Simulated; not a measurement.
A plane-wave DFT run (scalar-relativistic PAW potentials unless the input names others): input and command.

```yaml
crystal:
  lattice:
    - [1.4858962512, 0.8578826006, 6.9598987055]
    - [-1.4858962512, 0.8578826006, 6.9598987055]
    - [0.0, -1.7157652013, 6.9598987055]
  atoms:
    - { symbol: W, position: [0.0, 0.0, 0.0] }
    - { symbol: S, position: [0.7503, 0.7503, 0.7503] }
    - { symbol: S, position: [0.581, 0.581, 0.581] }
basis:
  ecutwfc: 650.0
kpoints:
  mp_grid: { grid: [12, 12, 12] }
hamiltonian:
  xc: pbesol
  pseudopotentials: { kind: nc }
scf:
  occupations: { method: gaussian, width: 0.05 }
  max_iter: 75
output:
  forces: true
  eigenvalues: true
  stress: true
magnetization:
  spin_polarized: true
  spin_orbit: true
```

```bash
dft run input.yaml --threads 1 --pin off --max-ram 2560MiB --backend cpu --events-out ev --progress --plain --runs-dir out
```

What is wrong with this input?

The program refuses it, because of spin-orbit coupling on scalar files and without noncollinear: true (magnetization: not typed → {"spin_polarized": true, "spin_orbit": true}; hamiltonian.pseudopotentials: not typed → {"kind": "nc"}). Without those keys it is accepted.

Abridged log:
```
Error: 2 input errors — fix all and re-run
  1. inconsistent input (magnetization.spin_orbit, magnetization.noncollinear): true requires noncollinear: true — spin–orbit coupling acts on 2-spinor wavefunctions; set both flags
  2. inconsistent input (magnetization.spin_orbit, hamiltonian.pseudopotentials.kind): true requires a fully-relativistic hamiltonian.pseudopotentials.kind (nc_fr or paw_fr), or kind: all_electron without datasets and paw, which then solves Dirac's equation on LAPW. paw_fr resolves this project's PAW files (source: dft) by j as it reads them
```